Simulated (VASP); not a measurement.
YHg:

```xyz
2
Lattice="3.6800 0.0000 0.0000 0.0000 3.6800 0.0000 0.0000 0.0000 3.6800" Properties=species:S:1:pos:R:3 pbc="T T T"
Hg    0.0000    0.0000    0.0000
Y     1.8400    1.8400    1.8400
```

```yaml
Program: VASP 6.6.1
Task: single point
Functional: PBEsol
Potentials_or_basis: VASP PAW PBE potentials, release 64 (Hg, Y_sv)
Cutoff: 900 eV
k_mesh: 18 × 18 × 18
Occupations: methfessel-paxton, width 0.1 eV
Spin: no spin polarisation
```

On this cell: pressure -0.7 GPa; largest force zero by symmetry; band gap on the k mesh none (metal or under the smearing width).

The same run follows on a disturbed copy (grid = ENCUT=900 k=18x18x18 ISMEAR=1 SIGMA=0.1 PREC=Accurate EDIFF=1e-08 LREAL=False ADDGRID=False LASPH=True; atoms moved at random, drawn with an rms of 0.1 Å):

```xyz
2
Lattice="3.6800 0.0000 0.0000 0.0000 3.6800 0.0000 0.0000 0.0000 3.6800" Properties=species:S:1:pos:R:3 pbc="T T T"
Hg    0.0213   -0.0413    0.0695
Y     1.8059    1.8005    1.8590
```

Question: What changes?

Answer: The energy (extrapolated to zero smearing) moves by +3.1 meV/atom; pressure -0.6 GPa; largest force 0.167 eV/Å; band gap on the k mesh none (metal or under the smearing width).

Forces in eV/Å, atoms in the order of the input:
```
Hg  -0.123  0.004 -0.113
Y    0.123 -0.004  0.113
```

Stress tensor (GPa, compression positive):
```
-0.64  0.00  0.09
 0.00 -0.62  0.00
 0.09  0.00 -0.64
```

Caveats: the PAW data sets were made with another functional, which shifts forces and pressure a little.

Of two timed runs behind this (PBEsol single point; inputs of 2 atoms), the shorter took 6.7 min of wall time and the longer 61 min, on one MPI rank of Intel Xeon Platinum 8259CL (Skylake/Cascade Lake). Launch command: `mpirun -np 1 vasp_std > vasp.out`. The hosts were shared with other jobs.
